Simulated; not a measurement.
The cell is BaSrO2 (P4/mmm) from a database of computed structures; cell and atoms were relaxed with r2SCAN. It is tetragonal, P4/mmm (No. 123); a = 3.800 Å, c = 5.368 Å in the conventional setting, 19.38 Å³ an atom. Around Ba lie 6 O at 2.68–2.69 Å; around Sr lie 6 O at 2.68–2.69 Å; around O lie 2 Ba at 2.68 Å and 4 Sr at 2.69 Å; around O lie 2 Sr at 2.68 Å and 4 Ba at 2.69 Å.

```cif
data_structure
_symmetry_space_group_name_H-M 'P 1'
_symmetry_Int_Tables_number 1
_cell_length_a 3.7996
_cell_length_b 3.7996
_cell_length_c 5.3684
_cell_angle_alpha 90.000
_cell_angle_beta 90.000
_cell_angle_gamma 90.000
_cell_volume 77.50
loop_
_atom_site_label
_atom_site_type_symbol
_atom_site_fract_x
_atom_site_fract_y
_atom_site_fract_z
_atom_site_occupancy
Ba1 Ba 0.50000 0.50000 0.50000 1
Sr1 Sr 0.00000 0.00000 0.00000 1
O1 O 0.50000 0.50000 0.00000 1
O2 O 0.00000 0.00000 0.50000 1
```

5 runs of a PAW code on this cell differ in the functional (and in the settings that go with it). Levels are in eV from each run's valence top; v1 is the last filled band, c1 the first empty one.

Run A, mean stress -4.7 GPa (compression positive):
```
point     v2     v1    c1    c2
    Γ  -0.37  -0.31  2.09  2.89
    X  -1.21  -0.41  4.78  4.85
    M   0.00   0.00  2.11  2.11
    Z  -0.44  -0.44  3.00  3.25
```

Run B, mean stress -0.4 GPa (compression positive):
```
point     v2     v1    c1    c2
    Γ  -0.40  -0.34  3.59  4.50
    X  -1.19  -0.44  6.34  6.54
    M   0.00   0.00  3.61  3.61
    Z  -0.47  -0.47  4.49  4.86
```

Run C, mean stress +1.4 GPa (compression positive):
```
point     v2     v1    c1    c2
    Γ  -0.37  -0.30  2.24  3.12
    X  -1.17  -0.41  4.89  4.98
    M   0.00   0.00  2.26  2.26
    Z  -0.43  -0.43  3.12  3.40
```

Run D, mean stress +3.8 GPa (compression positive):
```
point     v2     v1     c1     c2
    Γ  -0.54  -0.45  11.19  12.25
    X  -1.22  -0.59  14.20  14.64
    M   0.00   0.00  11.22  11.22
    Z  -0.62  -0.62  12.18  12.71
```

Run E, mean stress -0.5 GPa (compression positive):
```
point     v2     v1    c1    c2
    Γ  -0.40  -0.35  4.32  5.20
    X  -1.20  -0.45  7.09  7.28
    M   0.00   0.00  4.34  4.34
    Z  -0.47  -0.47  5.22  5.59
```

Question: Match the runs to LDA, PBE, HSE06, DDH-PBE0, Hartree-Fock.

Answer: A is LDA, B is HSE06, C is PBE, D is Hartree-Fock, E is DDH-PBE0. In order of the gap: LDA 2.09, PBE 2.24, HSE06 3.59, DDH-PBE0 4.32, Hartree-Fock 11.19 eV.

Calculated for a static, non-magnetic cell.

The runs are scalar-relativistic, without spin-orbit coupling.

The program warns that its thresholds are loose for a hybrid's stress.

The meshes of the hybrids are coarse, so their gaps aren't converged to the digits shown.

Run times: 8 timed runs behind this (inputs of 4 atoms) needed 2.5 to 63 s of wall time each (median 22 s), on 2 threads of Arm Neoverse V2. For example: LDA single point, 2.5 s; PBE band structure, 4 s; PBE relaxation, 11 s; r2SCAN relaxation, 16 s; HSE06 single point, 48 s. Launch command: `dft run input.yaml --threads 2 --pin off --max-ram 2211MiB --backend cpu --events-out ev --progress --plain --runs-dir out`. This isn't a like-for-like benchmark. The hosts were shared, so the times are rough. The program was a development build.
